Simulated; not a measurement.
CsI at 20 GPa: from Born charge to LO–TO splitting and polaron coupling

Computed with DFT LDA, scalar-relativistic, plane waves, PAW. Settings: 420 eV plane-wave cutoff, Γ-centred 6×6×6 mesh, fixed occupations. No spin polarisation. Phonons by linear response, acoustic sum rule imposed.

The cell, relaxed at 20 GPa:
```cif
data_structure
_symmetry_space_group_name_H-M 'P 1'
_symmetry_Int_Tables_number 1
_cell_length_a 4.5270
_cell_length_b 4.5270
_cell_length_c 4.5270
_cell_angle_alpha 60.000
_cell_angle_beta 60.000
_cell_angle_gamma 60.000
_cell_volume 65.60
loop_
_atom_site_label
_atom_site_type_symbol
_atom_site_fract_x
_atom_site_fract_y
_atom_site_fract_z
_atom_site_occupancy
Cs1 Cs 0.00000 0.00000 0.00000 1
I1 I 0.50000 0.50000 0.50000 1
```

Spin–orbit coupling is left out, which matters for heavy elements. Other phases may be more stable at this pressure.

Linear response gives ν_TO = 155.2 cm⁻¹, Born charges ±1.234 e (positive on Cs) and ε∞ = 4.474. The primitive cell holds 65.602 Å³, and the masses are 132.905 and 126.904 amu.

Problem. Find ν_LO and the static dielectric constant.

Solution. The long-wave field adds a restoring force: ω_LO² − ω_TO² = Z*²e²/(ε_vac ε∞ μV). In these units ν_LO² − ν_TO² = 4.92064×10⁷ Z*²/(μ V ε∞) cm⁻², with μ = m₁m₂/(m₁ + m₂) = 64.918 amu: 3936 cm⁻². So ν_LO = √(155.2² + 3936) = 167.4 cm⁻¹, and the run gives 167.4. Lyddane–Sachs–Teller then gives ε0 = ε∞ (ν_LO/ν_TO)² = 5.20, against 5.20 in the run (it forms both from the same three quantities, so the match checks the arithmetic only). Between ν_TO and ν_LO the dielectric function is negative and an undamped crystal reflects fully: a reststrahlen band from 59.7 to 64.4 μm.

Problem. What do the Clausius–Mossotti polarisability and the Szigeti charge come to?

Solution. With the Lorentz local field, α = (3V/4π)(ε∞ − 1)/(ε∞ + 2) = 8.40 Å³ for the pair, and e_S = 3Z*/(ε∞ + 2) = 0.57 e. The Born charge includes the electrons' response to the dipole's own local field, and e_S takes that enhancement out. The Lorentz field assumes point-like polarisable ions, a poor picture once ε∞ is this large, since the electron clouds then overlap or are shared, so both numbers are formal here.

Problem. How strongly does a slow electron couple to the LO mode?

Solution. For one isotropic parabolic band, Fröhlich's constant is α_F = (1/ε∞ − 1/ε0) √(m* Ry/ħω_LO), with Ry = 13.606 eV, ħω_LO = 20.8 meV and m* in free-electron masses: α_F = 0.0314 × 25.60 × √m* = 0.80 √m*. The band mass isn't part of this run; for m* = 0.1, 0.3 and 1 it gives 0.25, 0.44, 0.80. In weak coupling the polaron lies α_F ħω_LO below the band edge (9 meV at m* = 0.3) with a mass m*(1 + α_F/6); past α_F of about 5 or 6 that expansion fails. A semilocal functional's ε∞ tends to be too large, which taken alone lowers α_F.

This rock-salt form isn't the usual stable structure of the compound at low pressure.

The LDA phonon run behind this took 42 s (wall time) on one thread (processor not recorded). The program was a development build.
